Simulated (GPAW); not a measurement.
Crystal: Ba.

```
CELL_PARAMETERS angstrom
-2.50650 2.50650 2.50650
2.50650 -2.50650 2.50650
2.50650 2.50650 -2.50650
ATOMIC_POSITIONS crystal
Ba 0.00000 0.00000 0.00000
```

* Program: GPAW 26.7.0
* Task: relaxation of cell and atoms
* Functional: revPBE
* Potentials or basis: the program's PAW data sets (release 1.2.1) made for this functional
* Cutoff: 600 eV
* Basis: pw
* k mesh: 7 × 7 × 7
* Occupations: fermi-dirac, width 0.05 eV
* Spin: no spin polarisation

At the start: pressure 0.7 GPa; volume 62.99 Å³/atom.

**Question.** Where does the relaxation end?

**Answer.** Over 3 steps the energy falls by 10.4 meV/atom and the volume is 67.77 Å³/atom (+7.6 %); space group Im-3m (No. 229, to 0.05 Å).

The path:
| step | energy change (eV) | largest force (eV/Å) | pressure (GPa) | volume (Å³) |
| --- | --- | --- | --- | --- |
| 1 | 0.0000 | 0.0000 | 0.66 | 62.99 |
| 2 | -0.0028 | 0.0000 | 0.55 | 63.69 |
| 3 | -0.0104 | 0.0000 | 0.01 | 67.77 |

Final structure:
```cif
data_structure
_symmetry_space_group_name_H-M 'P 1'
_symmetry_Int_Tables_number 1
_cell_length_a 4.4486
_cell_length_b 4.4486
_cell_length_c 4.4486
_cell_angle_alpha 109.471
_cell_angle_beta 109.471
_cell_angle_gamma 109.471
_cell_volume 67.77
loop_
_atom_site_label
_atom_site_type_symbol
_atom_site_fract_x
_atom_site_fract_y
_atom_site_fract_z
_atom_site_occupancy
Ba1 Ba 0.00000 0.00000 0.00000 1
```

Caveat: the real-space grid changes only in steps as the cell moves.

Timing: the revPBE cell relaxation behind this took 25 s of wall time on one thread of Arm Neoverse V1. The host was shared, so the time is rough.
